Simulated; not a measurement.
**LaBi and a denser form**

Computed with DFT PBE, scalar-relativistic, plane waves, PAW. Settings: cutoff 420 eV, Γ-centred meshes spaced at most about 0.3 Å⁻¹, and about 0.25 Å⁻¹ or finer for metals (2π included), Gaussian smearing. No spin polarisation.

These are static total energies at zero pressure. All cells are relaxed at this level.

```tsv
form	space group	conventional cell	V (Å³/atom)	E over A (meV/atom)
A	Fm-3m (No. 225)	a = 6.660 Å	36.92	0
B	Pm-3m (No. 221)	a = 4.052 Å	33.26	232
```

Problem. Estimate the pressure at which B overtakes A in enthalpy, neglecting compression.

Solution. With H = E + PV and fixed volumes, the enthalpies cross at P = ΔE/(V_A − V) for a denser form of volume V). For B: 0.232 eV / 3.66 Å³ = 0.0634 eV/Å³ = 10 GPa. (1 eV/Å³ = 160.2 GPa.) The more open form is usually the softer one, so ΔV shrinks under load and the true crossing tends to lie higher; dense phases that weren't computed may step in before it.

Origin: A, reached from a Materials Project cell; B, invented. Spin–orbit coupling, which can matter for Bi, is left out.
